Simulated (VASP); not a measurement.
# IrO2 (P4_2/mnm) in VASP: further runs

Runs on IrO2. Level: PBE+U. Tasks: single point, density of states.

The COD entry that gives the cell may itself be a prediction, so a difference from it is no test against experiment.

All numbers are computed with VASP 6.6.1; they aren't measurements. Logs are shortened: lines on timing, memory, paths and dates and some standing lists are left out, and cuts for length are marked.

### 1 The cell of the first run

Symmetry: P4_2/mnm, No. 136, tetragonal system. Conventional cell: a = 4.505 Å, b = 4.505 Å, c = 3.159 Å, α = 90.00°, β = 90.00°, γ = 90.00°. Within 2.6 Å of Ir (site symmetry mmm) lie 6 O at 1.96 to 2.00 Å. Within 2.6 Å of O (site symmetry m2m) lie 3 Ir at 1.96 to 2.00 Å and 1 O at 2.45 Å.

### 2 Single point, PBE+U, collinear spin, antiferromagnetic start

INCAR

```
SYSTEM = IrO2
PREC = Accurate ; ENCUT = 520
EDIFF = 1E-7 ; ISMEAR = -1
SIGMA = 0.02 ; LREAL = .FALSE.
LASPH = .TRUE. ; NELM = 150
ALGO = Normal ; ISIF = 2
LWAVE = .FALSE. ; LCHARG = .FALSE.
ISPIN = 2 ; MAGMOM = 0.6 -0.6 0 0 0 0
LORBIT = 11 ; LMAXMIX = 4
LDAU = .TRUE. ; LDAUTYPE = 2
LDAUL = 2 -1 ; LDAUU = 0.8 0
LDAUJ = 0 0 ; LDAUPRINT = 1
GGA = PE ; NBANDS = 34
```

KPOINTS

```
regular mesh
0
G
  6 6 8
  0 0 0
```

POSCAR

```
IrO2
1.0
    4.5051000000      0.0000000000      0.0000000000
    0.0000000000      4.5051000000      0.0000000000
    0.0000000000      0.0000000000      3.1586000000
Ir O
2 4
Direct
    0.5000000000      0.5000000000      0.5000000000
    0.0000000000      0.0000000000      0.0000000000
    0.8077000000      0.1923000000      0.5000000000
    0.6923000000      0.6923000000      0.0000000000
    0.1923000000      0.8077000000      0.5000000000
    0.3077000000      0.3077000000      0.0000000000
```

Potentials or basis: VASP PAW PBE potentials, release 64 (Ir, O).

On the command line:

```
$ cat potpaw_PBE.64/Ir/POTCAR potpaw_PBE.64/O/POTCAR > POTCAR
$ mpirun -np 1 vasp_std > vasp.out
```

OUTCAR:

```text
SYSTEM = IrO2
   PREC = Accurate
   ENCUT = 520
   EDIFF = 1E-7
   ISMEAR = -1
   LREAL = .FALSE.
   LASPH = .TRUE.
   NELM = 150
   ISIF = 2
   ISPIN = 2
   LORBIT = 11
   GGA = PE

 ion  position               nearest neighbor table
   1  0.500  0.500  0.500-   3 1.96   5 1.96   4 2.00   6 2.00   4 2.00   6 2.00
   2  0.000  0.000  0.000-   4 1.96   6 1.96   5 2.00   3 2.00   3 2.00   5 2.00
   3  0.808  0.192  0.500-   1 1.96   2 2.00   2 2.00
   4  0.692  0.692  0.000-   2 1.96   1 2.00   1 2.00
   5  0.192  0.808  0.500-   1 1.96   2 2.00   2 2.00
   6  0.308  0.308  0.000-   2 1.96   1 2.00   1 2.00

  LATTYP: Found a simple tetragonal cell.
 ALAT       =     4.5051000000
 C/A-ratio  =     0.7011165124

  Lattice vectors:

 A1 = (   4.5051000000,   0.0000000000,   0.0000000000)
 A2 = (   0.0000000000,   4.5051000000,   0.0000000000)
 A3 = (   0.0000000000,   0.0000000000,   3.1586000000)

Analysis of symmetry for initial positions (statically):
=====================================================================
 Subroutine PRICEL returns:
 Original cell was already a primitive cell.

 Routine SETGRP: Setting up the symmetry group for a
 simple tetragonal supercell.

 Subroutine GETGRP returns: Found 16 space group operations
 (whereof  8 operations were pure point group operations)
 out of a pool of 16 trial point group operations.

The static configuration has the point symmetry D_2h.
 The point group associated with its full space group is D_4h.

Analysis of symmetry for dynamics (positions and initial velocities):
=====================================================================
 Subroutine PRICEL returns:
 Original cell was already a primitive cell.

 Routine SETGRP: Setting up the symmetry group for a
 simple tetragonal supercell.

 Subroutine GETGRP returns: Found 16 space group operations
 (whereof  8 operations were pure point group operations)
 out of a pool of 16 trial point group operations.

The dynamic configuration has the point symmetry D_2h.
 The point group associated with its full space group is D_4h.

Analysis of structural, dynamic, and magnetic symmetry:
=====================================================================
 Subroutine PRICEL returns:
 Original cell was already a primitive cell.

 Routine SETGRP: Setting up the symmetry group for a
 simple tetragonal supercell.

 Subroutine GETGRP returns: Found 16 space group operations
 (whereof  8 operations were pure point group operations)
 out of a pool of 16 trial point group operations.

The overall configuration has the point symmetry D_2h.
 The point group associated with its full space group is D_4h.

 Subroutine INISYM returns: Found 16 space group operations
 (whereof  8 operations are pure point group operations),
 and found     1 'primitive' translations

----------------------------------------------------------------------------------------

                                     Primitive cell

  volume of cell :      64.1067

  direct lattice vectors                    reciprocal lattice vectors
     4.505100000  0.000000000  0.000000000     0.221970655  0.000000000  0.000000000
     0.000000000  4.505100000  0.000000000     0.000000000  0.221970655  0.000000000
     0.000000000  0.000000000  3.158600000     0.000000000  0.000000000  0.316595960

  length of vectors
     4.505100000  4.505100000  3.158600000     0.221970655  0.221970655  0.316595960

  position of ions in fractional coordinates (direct lattice)
     0.500000000  0.500000000  0.500000000
     0.000000000  0.000000000  0.000000000
     0.807700000  0.192300000  0.500000000
     0.692300000  0.692300000  0.000000000
     0.192300000  0.807700000  0.500000000
     0.307700000  0.307700000  0.000000000

  ion indices of the primitive-cell ions
   primitive index   ion index
                 1           1
                 2           2
                 3           3
                 4           4
                 5           5
                 6           6
[... 99 lines left out ...]
   U (eV)           for each species LDAUU =   0.8  0.0
   J (eV)           for each species LDAUJ =   0.0  0.0
   GGA     = PE    functional components
   LHFCALC =     F    Hartree Fock is set to
   AEXX    =    0.0000 exact exchange contribution
   IVDW    =     0    specifies the selected vdW correction
   LEPSILON=     F    determine dielectric tensor
   LRPA    =     F    only Hartree local field effects (RPA)
 spin polarized calculation
  energy-cutoff  :      520.00
  volume of cell :       64.11
 maximum number of plane-waves:      1744
 NGX is ok and might be reduce to    36
   NGX = 17   NGY = 17   NGZ = 11

 number of electron      41.9999995 magnetization      -0.0000000

atom =   1  type =  1  l = 2

 onsite density matrix

spin component  1

  0.6428  0.0000 -0.1889  0.0000  0.0000
  0.0000  0.6521  0.0000 -0.1824  0.0000
 -0.1889  0.0000  0.7840  0.0000  0.0000
  0.0000 -0.1824  0.0000  0.6521  0.0000
  0.0000  0.0000  0.0000  0.0000  0.7614

spin component  2

  0.6428  0.0000 -0.1889  0.0000  0.0000
  0.0000  0.6521  0.0000 -0.1824  0.0000
 -0.1889  0.0000  0.7840  0.0000  0.0000
  0.0000 -0.1824  0.0000  0.6521  0.0000
  0.0000  0.0000  0.0000  0.0000  0.7615

 occupancies and eigenvectors

  o =  0.4697  v =  0.0000 -0.7071  0.0000 -0.7071 -0.0000  0.0000  0.0000  0.0000  0.0000  0.0000      0.0000  0.0000  0.0000  0.0000  0.0000  0.0000  0.0000  0.0000  0.0000  0.0000
  o =  0.4697  v =  0.0000  0.0000  0.0000  0.0000  0.0000  0.0000 -0.7071  0.0000 -0.7071 -0.0000      0.0000  0.0000  0.0000  0.0000  0.0000  0.0000  0.0000  0.0000  0.0000  0.0000
  o =  0.5118  v = -0.8216  0.0000 -0.5700  0.0000  0.0000  0.0000  0.0000  0.0000  0.0000  0.0000      0.0000  0.0000  0.0000  0.0000  0.0000  0.0000  0.0000  0.0000  0.0000  0.0000
  o =  0.5118  v =  0.0000  0.0000  0.0000  0.0000  0.0000 -0.8216  0.0000 -0.5700  0.0000  0.0000      0.0000  0.0000  0.0000  0.0000  0.0000  0.0000  0.0000  0.0000  0.0000  0.0000
  o =  0.7614  v =  0.0000  0.0000 -0.0000  0.0000 -1.0000  0.0000  0.0000  0.0000  0.0000  0.0000      0.0000  0.0000  0.0000  0.0000  0.0000  0.0000  0.0000  0.0000  0.0000  0.0000
  o =  0.7615  v =  0.0000  0.0000  0.0000  0.0000  0.0000  0.0000  0.0000 -0.0000  0.0000 -1.0000      0.0000  0.0000  0.0000  0.0000  0.0000  0.0000  0.0000  0.0000  0.0000  0.0000
  o =  0.8346  v =  0.0000  0.0000  0.0000  0.0000  0.0000  0.0000 -0.7071  0.0000  0.7071 -0.0000      0.0000  0.0000  0.0000  0.0000  0.0000  0.0000  0.0000  0.0000  0.0000  0.0000
  o =  0.8346  v =  0.0000 -0.7071  0.0000  0.7071 -0.0000  0.0000  0.0000  0.0000  0.0000  0.0000      0.0000  0.0000  0.0000  0.0000  0.0000  0.0000  0.0000  0.0000  0.0000  0.0000
  o =  0.9150  v = -0.5700  0.0000  0.8216  0.0000 -0.0000  0.0000  0.0000  0.0000  0.0000  0.0000      0.0000  0.0000  0.0000  0.0000  0.0000  0.0000  0.0000  0.0000  0.0000  0.0000
  o =  0.9150  v =  0.0000  0.0000  0.0000  0.0000  0.0000 -0.5700  0.0000  0.8216  0.0000 -0.0000      0.0000  0.0000  0.0000  0.0000  0.0000  0.0000  0.0000  0.0000  0.0000  0.0000

atom =   2  type =  1  l = 2

 onsite density matrix

spin component  1

  0.6428  0.0000  0.1889  0.0000  0.0000
  0.0000  0.6521  0.0000  0.1824  0.0000
  0.1889  0.0000  0.7840  0.0000  0.0000
  0.0000  0.1824  0.0000  0.6521  0.0000
  0.0000  0.0000  0.0000  0.0000  0.7615

spin component  2

  0.6428  0.0000  0.1889  0.0000  0.0000
  0.0000  0.6521  0.0000  0.1824  0.0000
  0.1889  0.0000  0.7840  0.0000  0.0000
  0.0000  0.1824  0.0000  0.6521  0.0000
  0.0000  0.0000  0.0000  0.0000  0.7614

 occupancies and eigenvectors

  o =  0.4697  v =  0.0000  0.0000  0.0000  0.0000  0.0000  0.0000  0.7071  0.0000 -0.7071  0.0000      0.0000  0.0000  0.0000  0.0000  0.0000  0.0000  0.0000  0.0000  0.0000  0.0000
  o =  0.4697  v =  0.0000  0.7071  0.0000 -0.7071  0.0000  0.0000  0.0000  0.0000  0.0000  0.0000      0.0000  0.0000  0.0000  0.0000  0.0000  0.0000  0.0000  0.0000  0.0000  0.0000
  o =  0.5118  v =  0.0000  0.0000  0.0000  0.0000  0.0000  0.8216 -0.0000 -0.5700  0.0000  0.0000      0.0000  0.0000  0.0000  0.0000  0.0000  0.0000  0.0000  0.0000  0.0000  0.0000
  o =  0.5118  v =  0.8216 -0.0000 -0.5700  0.0000  0.0000  0.0000  0.0000  0.0000  0.0000  0.0000      0.0000  0.0000  0.0000  0.0000  0.0000  0.0000  0.0000  0.0000  0.0000  0.0000
  o =  0.7614  v =  0.0000  0.0000  0.0000  0.0000  0.0000  0.0000  0.0000  0.0000  0.0000 -1.0000      0.0000  0.0000  0.0000  0.0000  0.0000  0.0000  0.0000  0.0000  0.0000  0.0000
  o =  0.7615  v =  0.0000  0.0000  0.0000  0.0000 -1.0000  0.0000  0.0000  0.0000  0.0000  0.0000      0.0000  0.0000  0.0000  0.0000  0.0000  0.0000  0.0000  0.0000  0.0000  0.0000
  o =  0.8346  v =  0.0000 -0.7071  0.0000 -0.7071 -0.0000  0.0000  0.0000  0.0000  0.0000  0.0000      0.0000  0.0000  0.0000  0.0000  0.0000  0.0000  0.0000  0.0000  0.0000  0.0000
  o =  0.8346  v =  0.0000  0.0000  0.0000  0.0000  0.0000  0.0000 -0.7071  0.0000 -0.7071 -0.0000      0.0000  0.0000  0.0000  0.0000  0.0000  0.0000  0.0000  0.0000  0.0000  0.0000
  o =  0.9150  v =  0.0000  0.0000  0.0000  0.0000  0.0000  0.5700 -0.0000  0.8216  0.0000  0.0000      0.0000  0.0000  0.0000  0.0000  0.0000  0.0000  0.0000  0.0000  0.0000  0.0000
  o =  0.9150  v =  0.5700 -0.0000  0.8216  0.0000  0.0000  0.0000  0.0000  0.0000  0.0000  0.0000      0.0000  0.0000  0.0000  0.0000  0.0000  0.0000  0.0000  0.0000  0.0000  0.0000

 number of electron      41.9999995 magnetization       0.0000000

 Free energy of the ion-electron system (eV)
  ---------------------------------------------------
  ext. energy  EPLUGINS =         0.00000000
  ---------------------------------------------------
  free energy    TOTEN  =       -40.77915852 eV

  energy without entropy =      -40.77527903  energy(sigma->0) =      -40.77721877

 E-fermi :   6.0248     XC(G=0): -11.9922

 val. band max:        5.9957741973   @ k =   0.3333   0.3333   0.2500
 cond. band min:       6.0278033721   @ k =   0.5000   0.3333   0.1250
 fundamental gap:      0.0320291748
 Fermi energy:         6.0248076401

 spin component 1

 k-point     1 :       0.0000    0.0000    0.0000
  band No.  band energies     occupation
      1     -15.0450      1.00000
      2     -13.8432      1.00000
      3     -12.7891      1.00000
      4     -12.7891      1.00000
      5      -3.7136      1.00000
      6      -3.4414      1.00000
[... 1721 lines left out ...]
     32      19.5524      0.00000
     33      20.0615      0.00000

 [... further k-points ...]

 [bands above 33 left out]

------------------------ aborting loop because EDIFF is reached ----------------------------------------

  FORCE on cell =-STRESS in cart. coord.  units (eV):
  Direction    XX          YY          ZZ          XY          YZ          ZX
  --------------------------------------------------------------------------------------
  -------------------------------------------------------------------------------------
  Total        2.5493138      2.5493138      3.1444356      0.0000000      0.0000000      0.0000000
  in kB       63.7133410     63.7133410     78.5868318      0.0000000      0.0000000      0.0000000
  external PRESSURE =      68.6711713 kB  Pullay stress =       0.0000000 kB

 VOLUME and BASIS-vectors are now :
 -----------------------------------------------------------------------------
  energy-cutoff  :      520.00
  volume of cell :       64.11
      direct lattice vectors                 reciprocal lattice vectors
     4.505100000  0.000000000  0.000000000     0.221970655  0.000000000  0.000000000
     0.000000000  4.505100000  0.000000000     0.000000000  0.221970655  0.000000000
     0.000000000  0.000000000  3.158600000     0.000000000  0.000000000  0.316595960

 POSITION                                       TOTAL-FORCE (eV/Angst)
 -----------------------------------------------------------------------------------
      2.25255      2.25255      1.57930         0.000000      0.000000      0.000000
      0.00000      0.00000      0.00000         0.000000      0.000000      0.000000
      3.63877      0.86633      1.57930         0.058321     -0.058321      0.000000
      3.11888      3.11888      0.00000        -0.058321     -0.058321      0.000000
      0.86633      3.63877      1.57930        -0.058321      0.058321      0.000000
      1.38622      1.38622      0.00000         0.058321      0.058321      0.000000
 -----------------------------------------------------------------------------------
    total drift:                                0.000000     -0.000000     -0.000000

  FREE ENERGIE OF THE ION-ELECTRON SYSTEM (eV)
  ---------------------------------------------------
  free  energy   TOTEN  =       -40.7791585203 eV

  energy  without entropy=      -40.7752790291  energy(sigma->0) =      -40.77721877

 total charge

# of ion       s       p       d       tot
------------------------------------------
    1        0.623   0.831   6.923   8.377
    2        0.623   0.831   6.923   8.377
    3        1.554   3.456   0.000   5.010
    4        1.554   3.456   0.000   5.010
    5        1.554   3.456   0.000   5.010
    6        1.554   3.456   0.000   5.010
--------------------------------------------------
tot          7.462  15.487  13.845  36.794

 magnetization (x)

# of ion       s       p       d       tot
------------------------------------------
    1       -0.000  -0.000  -0.000  -0.000
    2        0.000   0.000   0.000   0.000
    3        0.000   0.000   0.000   0.000
    4       -0.000  -0.000   0.000  -0.000
    5        0.000   0.000   0.000   0.000
    6       -0.000  -0.000   0.000  -0.000
--------------------------------------------------
tot          0.000   0.000   0.000   0.000
```

Run time: 87 s. Hardware: 1 thread of Intel Xeon 6975P-C (Granite Rapids), shared host; peak memory 0.3 GiB.

What came out:

- Free energy: -40.7792 eV
- Pressure: 6.9 GPa
- Largest force: 0.082 eV/Å
- Band gap on the k mesh: zero (filled and empty bands overlap)
- Net moment: 0.00 μB per cell
- Valence electrons inside the program's atomic spheres: Ir 8.38; O 5.01

Forces in eV/Å, atoms in the order of the input:
```
Ir   0.000  0.000  0.000
Ir   0.000  0.000  0.000
O    0.058 -0.058  0.000
O   -0.058 -0.058  0.000
O   -0.058  0.058  0.000
O    0.058  0.058  0.000
```

Stress tensor (GPa, compression positive):
```
6.37 0.00 0.00
0.00 6.37 0.00
0.00 0.00 7.86
```

Eigenvalues of the final occupation matrices:
| site | spin | trace | eigenvalues |
| --- | --- | --- | --- |
| site 1 d | 1 | 3.49 | 0.47 0.51 0.76 0.83 0.92 |
| site 1 d | 2 | 3.49 | 0.47 0.51 0.76 0.83 0.92 |
| site 2 d | 1 | 3.49 | 0.47 0.51 0.76 0.83 0.92 |
| site 2 d | 2 | 3.49 | 0.47 0.51 0.76 0.83 0.92 |

Caveat: spin-orbit coupling is left out, which moves the levels of the heavy elements. The state reached can hang on the start; a lower one may exist.

(Part 1 of 2 ends here.)
